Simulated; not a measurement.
**BP: frozen-core PAW against all-electron methods**

```
B P
1.0
    -0.04538    2.24631    2.24631
     2.24631   -0.04538    2.24631
     2.24631    2.24631   -0.04538
B P
1 1
Direct
  0.00000 0.00000 0.00000
  0.75000 0.75000 0.75000
```

Atom numbers follow the list: B1, P2.

The cell comes from COD entry 9008835, which wasn't checked; take it as a given geometry. The listed cell was then made from it by scaling, straining or moving an atom.

Methods: DFT, LDA, PAW with the program's default frozen-core files, scalar-relativistic; DFT, LDA, all-electron LAPW, scalar-relativistic.

For PAW: a Γ-centred 15×15×15 k mesh, Fermi–Dirac smearing of 0.05 eV, cutoff 420 eV, no spin polarisation; the PAW files were made with PBE, and the program remakes their frozen cores for this functional. LAPW targets a basis error of 1 meV/atom. The runs share mesh, smearing and spin set-up. Plane-wave (PAW) pressures include the program's estimate of the Pulay term.

Stress and pressure are positive in compression.

The change that made this cell: equal xy, yz and zx engineering shear strains of -2 %.

PAW results:

| quantity | PAW |
| --- | --- |
| pressure (GPa) | -4.97 |
| stress yz (GPa) | 4.15 |
| stress xz (GPa) | 4.15 |
| stress xy (GPa) | 4.15 |
| force on B1, x (eV/Å) | 0.159 |
| force on P2, y (eV/Å) | -0.159 |
| band gap (eV) | 1.128 |

(1) What does full-potential LAPW give for the same quantities?

Results:

(1) 
```json
{"quantity": "pressure (GPa)", "LAPW": "-4.98"}
{"quantity": "stress yz (GPa)", "LAPW": "4.15"}
{"quantity": "stress xz (GPa)", "LAPW": "4.15"}
{"quantity": "stress xy (GPa)", "LAPW": "4.15"}
{"quantity": "force on B1, x (eV/Å)", "LAPW": "0.160"}
{"quantity": "force on P2, y (eV/Å)", "LAPW": "-0.160"}
{"quantity": "band gap (eV)", "LAPW": "1.131"}
```

Of two timed runs behind this (inputs of 2 atoms), the shorter took 7.6 s of wall time and the longer 41 s, on one thread of Arm Neoverse V2. Launch command: `dft run input.yaml --threads 1 --pin off --max-ram 3072MiB --backend cpu --events-out ev --progress --plain --runs-dir out`. The hosts were shared with other jobs. The program was a development build.
